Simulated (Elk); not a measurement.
**Band table of NbRu**

```yaml
crystal:
  lattice:
    - [3.18649, 0.00000, 0.00000]
    - [0.00000, 3.18649, 0.00000]
    - [0.00000, 0.00000, 3.18649]
  atoms:
    - { symbol: Nb, position: [0.00000, 0.00000, 0.00000] }
    - { symbol: Ru, position: [0.50000, 0.50000, 0.50000] }
```

Atoms are numbered in the order listed.

Structure from Materials Project entry mp-11516 (possibly hypothetical), not relaxed further.

Spin polarisation is left out, and whether a magnetic state lies lower isn't shown here.

All numbers below come from DFT, PBE, all-electron APW+lo, Dirac cores, scalar-relativistic bands in Elk 11.2.3 with local patches.

Sampling and basis: a Γ-centred 10×10×10 k mesh, Fermi–Dirac smearing of 0.0544 eV, R·Kmax = 8 on the mean sphere radius, lmax = 10, no spin polarisation; no run of a second program bears this one out, and levels, gaps and moments can depend on Elk's basis and start.

Path points, in fractions of the reciprocal vectors: Γ (0.000, 0.000, 0.000), X (0.000, 0.500, 0.000), M (0.500, 0.500, 0.000), R (0.500, 0.500, 0.500). Levels in eV from the Fermi level; bands 9 to 22, counted from the lowest band of the run. The gap is zero.

```
# k(1/Å) point b9 b10 b11 b12 b13 b14 b15 b16 b17 b18 b19 b20 b21 b22
0.000 Γ -7.53 -5.61 -5.61 -2.26 -2.26 -2.26 0.81 0.81 3.34 3.34 3.34 8.46 8.46 8.46
0.082 - -7.49 -5.60 -5.58 -2.26 -2.26 -2.25 0.77 0.83 3.24 3.24 3.32 8.34 8.61 8.61
0.164 - -7.38 -5.54 -5.50 -2.27 -2.27 -2.21 0.65 0.87 2.96 2.96 3.25 7.99 9.01 9.01
0.246 - -7.21 -5.45 -5.36 -2.28 -2.28 -2.15 0.47 0.95 2.57 2.57 3.13 7.49 9.60 9.60
0.329 - -6.96 -5.32 -5.17 -2.29 -2.29 -2.07 0.21 1.04 2.13 2.13 2.98 6.88 10.32 10.32
0.411 - -6.66 -5.16 -4.95 -2.29 -2.29 -1.97 -0.10 1.14 1.68 1.68 2.80 6.25 11.13 11.13
0.493 - -6.31 -4.97 -4.71 -2.29 -2.29 -1.85 -0.45 1.23 1.24 1.24 2.60 5.63 11.99 11.99
0.575 - -5.93 -4.75 -4.48 -2.28 -2.28 -1.72 -0.82 0.84 0.84 1.30 2.39 5.08 12.91 12.91
0.657 - -5.52 -4.50 -4.26 -2.26 -2.26 -1.59 -1.20 0.49 0.49 1.31 2.18 4.64 13.84 13.84
0.739 - -5.12 -4.24 -4.10 -2.24 -2.24 -1.57 -1.47 0.19 0.19 1.25 1.99 4.34 14.78 14.78
0.822 - -4.75 -4.01 -3.99 -2.21 -2.21 -1.92 -1.36 -0.04 -0.04 1.14 1.84 4.17 15.15 15.71
0.904 - -4.44 -4.02 -3.77 -2.18 -2.18 -2.18 -1.28 -0.19 -0.19 1.03 1.74 4.10 14.86 15.77
0.986 X -4.28 -4.07 -3.68 -2.29 -2.17 -2.17 -1.26 -0.24 -0.24 1.00 1.71 4.09 14.75 15.77
1.068 - -4.28 -4.08 -3.68 -2.47 -2.21 -1.92 -1.43 -0.24 -0.05 1.03 1.75 4.09 14.66 15.56
1.150 - -4.31 -4.14 -3.65 -2.58 -2.33 -1.76 -1.57 -0.23 0.34 1.15 1.89 4.10 14.37 14.84
1.232 - -4.41 -4.25 -3.53 -2.54 -2.52 -2.12 -1.19 -0.21 0.78 1.31 2.09 4.10 13.92 14.09
1.315 - -4.57 -4.43 -3.31 -2.73 -2.46 -2.33 -0.80 -0.19 1.25 1.49 2.33 4.10 13.37 13.38
1.397 - -4.76 -4.63 -3.01 -2.95 -2.78 -2.00 -0.42 -0.16 1.66 1.71 2.59 4.09 12.69 12.81
1.479 - -4.97 -4.83 -3.17 -3.06 -2.65 -1.58 -0.12 -0.04 1.78 2.16 2.85 4.05 12.08 12.25
1.561 - -5.16 -5.02 -3.37 -3.31 -2.22 -1.09 -0.09 0.32 1.84 2.58 3.09 3.97 11.54 11.75
1.643 - -5.33 -5.18 -3.55 -3.51 -1.76 -0.56 -0.05 0.64 1.80 2.95 3.30 3.84 11.08 11.32
1.725 - -5.47 -5.31 -3.69 -3.67 -1.27 -0.02 -0.02 0.92 1.66 3.27 3.47 3.67 10.71 10.99
1.808 - -5.58 -5.40 -3.80 -3.79 -0.80 0.01 0.48 1.14 1.44 3.46 3.51 3.60 10.45 10.76
1.890 - -5.64 -5.46 -3.86 -3.86 -0.40 0.05 0.87 1.17 1.27 3.26 3.66 3.68 10.29 10.63
1.972 M -5.66 -5.48 -3.88 -3.88 -0.25 0.09 1.03 1.03 1.31 3.17 3.71 3.71 10.24 10.59
2.054 - -5.64 -5.46 -3.87 -3.85 -0.39 0.02 0.97 1.08 1.27 3.27 3.64 3.71 10.28 10.64
2.136 - -5.59 -5.40 -3.84 -3.75 -0.76 -0.18 0.82 1.16 1.16 3.42 3.53 3.69 10.31 10.88
2.218 - -5.51 -5.29 -3.78 -3.59 -1.21 -0.50 0.63 1.00 1.21 3.11 3.66 3.93 10.27 11.34
2.300 - -5.43 -5.15 -3.70 -3.37 -1.70 -0.91 0.40 0.83 1.20 2.71 3.64 4.41 10.20 11.93
2.382 - -5.36 -4.98 -3.60 -3.10 -2.19 -1.36 0.17 0.68 1.17 2.27 3.60 4.92 10.10 12.62
2.464 - -5.34 -4.83 -3.48 -2.78 -2.68 -1.77 -0.03 0.55 1.12 1.83 3.57 5.45 9.98 13.35
2.546 - -5.38 -4.71 -3.35 -3.14 -2.44 -2.11 -0.12 0.44 1.07 1.40 3.53 5.96 9.85 14.06
2.628 - -5.52 -4.68 -3.58 -3.21 -2.33 -2.09 -0.08 0.37 1.01 1.05 3.49 6.45 9.71 13.70
2.710 - -5.74 -4.73 -3.98 -3.06 -2.44 -1.80 0.09 0.36 0.82 0.96 3.46 6.89 9.57 13.03
2.792 - -6.04 -4.83 -4.35 -2.91 -2.45 -1.63 0.24 0.54 0.80 0.92 3.43 7.29 9.42 12.33
2.874 - -6.37 -4.98 -4.68 -2.76 -2.41 -1.62 0.30 0.88 0.96 1.00 3.40 7.63 9.26 11.61
2.956 - -6.68 -5.15 -4.96 -2.62 -2.36 -1.73 0.39 0.86 1.40 1.47 3.38 7.90 9.09 10.89
3.038 - -6.97 -5.30 -5.19 -2.50 -2.32 -1.89 0.50 0.84 1.89 2.00 3.36 8.12 8.92 10.20
3.120 - -7.21 -5.43 -5.37 -2.40 -2.29 -2.04 0.61 0.83 2.41 2.51 3.35 8.27 8.76 9.55
3.202 - -7.39 -5.53 -5.51 -2.32 -2.27 -2.16 0.71 0.82 2.87 2.95 3.35 8.38 8.61 8.99
3.284 - -7.49 -5.59 -5.59 -2.28 -2.26 -2.23 0.79 0.82 3.22 3.24 3.34 8.44 8.50 8.61
3.366 Γ -7.53 -5.61 -5.61 -2.26 -2.26 -2.26 0.81 0.81 3.34 3.34 3.34 8.46 8.46 8.46
3.447 - -7.50 -5.59 -5.59 -2.27 -2.27 -2.23 0.80 0.80 3.18 3.31 3.31 8.50 8.50 8.55
3.529 - -7.39 -5.52 -5.52 -2.30 -2.30 -2.14 0.77 0.77 2.76 3.21 3.21 8.60 8.60 8.78
3.610 - -7.21 -5.41 -5.41 -2.36 -2.36 -2.00 0.73 0.73 2.17 3.06 3.06 8.75 8.75 9.05
3.691 - -6.98 -5.25 -5.25 -2.45 -2.45 -1.84 0.68 0.68 1.53 2.87 2.87 8.93 8.93 9.29
3.773 - -6.69 -5.05 -5.05 -2.56 -2.56 -1.69 0.65 0.65 0.96 2.66 2.66 9.12 9.12 9.48
3.854 - -6.36 -4.83 -4.83 -2.69 -2.69 -1.67 0.60 0.64 0.64 2.42 2.42 9.29 9.29 9.60
3.935 - -6.00 -4.58 -4.58 -2.84 -2.84 -1.89 0.59 0.65 0.65 2.19 2.19 9.44 9.44 9.66
4.017 - -5.61 -4.31 -4.31 -2.99 -2.99 -2.30 0.70 0.70 0.90 1.98 1.98 9.55 9.55 9.69
4.098 - -5.20 -4.03 -4.03 -3.14 -3.14 -2.76 0.76 0.76 1.40 1.78 1.78 9.61 9.61 9.67
4.179 - -4.80 -3.76 -3.76 -3.28 -3.28 -3.20 0.82 0.82 1.64 1.64 2.01 9.63 9.64 9.64
4.261 - -4.40 -3.58 -3.52 -3.52 -3.39 -3.39 0.82 0.82 1.59 1.59 2.71 9.57 9.63 9.63
4.342 - -4.05 -3.83 -3.52 -3.52 -3.27 -3.27 0.74 0.74 1.68 1.68 3.45 9.47 9.59 9.59
4.423 - -4.12 -3.61 -3.59 -3.59 -3.08 -3.08 0.60 0.60 1.85 1.85 4.22 9.34 9.55 9.55
4.505 - -4.24 -3.63 -3.63 -3.29 -2.93 -2.93 0.45 0.45 2.08 2.08 5.00 9.15 9.52 9.52
4.586 - -4.27 -3.65 -3.65 -3.02 -2.82 -2.82 0.30 0.30 2.33 2.33 5.78 8.87 9.51 9.51
4.667 - -4.22 -3.64 -3.64 -2.81 -2.76 -2.76 0.16 0.16 2.58 2.58 6.55 8.50 9.52 9.52
4.748 - -4.10 -3.60 -3.60 -2.74 -2.74 -2.68 0.04 0.04 2.82 2.82 7.30 8.09 9.56 9.56
4.830 - -3.92 -3.55 -3.55 -2.76 -2.76 -2.65 -0.05 -0.05 3.02 3.02 7.69 8.05 9.61 9.61
4.911 - -3.71 -3.49 -3.49 -2.79 -2.79 -2.69 -0.12 -0.12 3.17 3.17 7.40 8.75 9.68 9.68
4.992 - -3.51 -3.44 -3.44 -2.83 -2.83 -2.79 -0.16 -0.16 3.27 3.27 7.21 9.40 9.74 9.74
5.074 R -3.41 -3.41 -3.41 -2.85 -2.85 -2.85 -0.18 -0.18 3.30 3.30 7.14 9.76 9.76 9.76
5.156 - -3.50 -3.47 -3.42 -2.87 -2.81 -2.76 -0.17 -0.15 3.25 3.29 7.21 9.47 9.57 9.83
5.238 - -3.66 -3.61 -3.43 -2.93 -2.74 -2.59 -0.15 -0.09 3.11 3.23 7.40 8.94 9.13 10.03
5.320 - -3.84 -3.77 -3.44 -3.02 -2.68 -2.40 -0.12 -0.01 2.89 3.16 7.70 8.39 8.60 10.35
5.402 - -4.01 -3.93 -3.46 -3.12 -2.64 -2.22 -0.07 0.09 2.61 3.06 7.85 7.87 8.26 10.77
5.484 - -4.15 -4.08 -3.47 -3.23 -2.63 -2.08 -0.02 0.18 2.27 2.97 7.32 7.33 8.70 11.17
5.566 - -4.27 -4.20 -3.48 -3.34 -2.64 -1.97 0.05 0.26 1.91 2.89 6.70 6.83 9.28 11.27
5.648 - -4.35 -4.29 -3.48 -3.43 -2.67 -1.91 0.12 0.30 1.51 2.83 6.04 6.33 9.92 11.42
5.730 - -4.39 -4.34 -3.51 -3.46 -2.69 -1.90 0.20 0.32 1.11 2.79 5.38 5.84 10.58 11.63
5.812 - -4.41 -4.36 -3.58 -3.43 -2.70 -1.92 0.27 0.30 0.69 2.76 4.71 5.38 11.25 11.90
5.894 - -4.39 -4.36 -3.63 -3.38 -2.69 -1.97 0.25 0.28 0.33 2.72 4.03 4.96 11.89 12.23
5.976 - -4.35 -4.33 -3.67 -3.30 -2.63 -2.03 -0.13 0.18 0.38 2.64 3.37 4.62 12.50 12.63
6.058 - -4.31 -4.29 -3.69 -3.20 -2.50 -2.09 -0.53 0.09 0.42 2.50 2.72 4.37 13.06 13.10
6.140 - -4.29 -4.23 -3.69 -3.07 -2.31 -2.13 -0.92 -0.01 0.42 2.12 2.31 4.21 13.57 13.64
6.222 - -4.28 -4.16 -3.69 -2.91 -2.16 -2.05 -1.28 -0.10 0.37 1.59 2.09 4.14 14.02 14.24
6.304 - -4.28 -4.11 -3.69 -2.72 -2.17 -1.74 -1.63 -0.17 0.20 1.21 1.89 4.10 14.40 14.90
6.386 - -4.28 -4.08 -3.68 -2.50 -2.17 -1.94 -1.43 -0.22 -0.07 1.04 1.75 4.09 14.66 15.58
6.468 X -4.28 -4.07 -3.68 -2.29 -2.17 -2.17 -1.26 -0.24 -0.24 1.00 1.71 4.09 14.75 15.77
7.862 R -3.41 -3.41 -3.41 -2.85 -2.85 -2.85 -0.18 -0.18 3.30 3.30 7.14 9.76 9.76 9.76
7.938 - -3.46 -3.46 -3.44 -2.92 -2.77 -2.77 -0.18 -0.15 3.25 3.30 7.20 9.59 9.59 9.69
8.014 - -3.55 -3.55 -3.54 -3.10 -2.58 -2.58 -0.18 -0.09 3.10 3.30 7.36 9.19 9.19 9.59
8.090 - -3.68 -3.65 -3.65 -3.37 -2.34 -2.34 -0.19 -0.02 2.88 3.29 7.62 8.67 8.67 9.54
8.166 - -3.87 -3.73 -3.73 -3.69 -2.04 -2.04 -0.19 0.05 2.63 3.27 7.96 8.11 8.11 9.55
8.242 - -4.10 -4.03 -3.79 -3.79 -1.72 -1.72 -0.20 0.09 2.37 3.26 7.52 7.52 8.35 9.61
8.317 - -4.37 -4.35 -3.84 -3.84 -1.36 -1.36 -0.21 0.12 2.13 3.24 6.92 6.92 8.76 9.69
8.393 - -4.68 -4.60 -3.87 -3.87 -0.97 -0.97 -0.22 0.13 1.91 3.22 6.32 6.32 9.17 9.80
8.469 - -4.97 -4.84 -3.88 -3.88 -0.57 -0.57 -0.23 0.13 1.73 3.21 5.73 5.73 9.57 9.91
8.545 - -5.21 -5.05 -3.89 -3.89 -0.24 -0.15 -0.15 0.12 1.58 3.19 5.17 5.17 9.91 10.02
8.621 - -5.40 -5.23 -3.89 -3.89 -0.24 0.11 0.26 0.26 1.46 3.18 4.64 4.64 10.11 10.20
8.697 - -5.55 -5.37 -3.89 -3.89 -0.25 0.10 0.63 0.63 1.38 3.17 4.17 4.17 10.18 10.41
8.772 - -5.63 -5.45 -3.88 -3.88 -0.24 0.09 0.92 0.92 1.33 3.17 3.84 3.84 10.23 10.55
8.848 M -5.66 -5.48 -3.88 -3.88 -0.25 0.09 1.03 1.03 1.31 3.17 3.71 3.71 10.24 10.59
```

The Elk run behind this (2 atoms in its input) took 84 s of wall time on one thread of Arm Neoverse N1. Command: `OMP_NUM_THREADS=1 elk`. The host was shared with other jobs, which can slow a run.
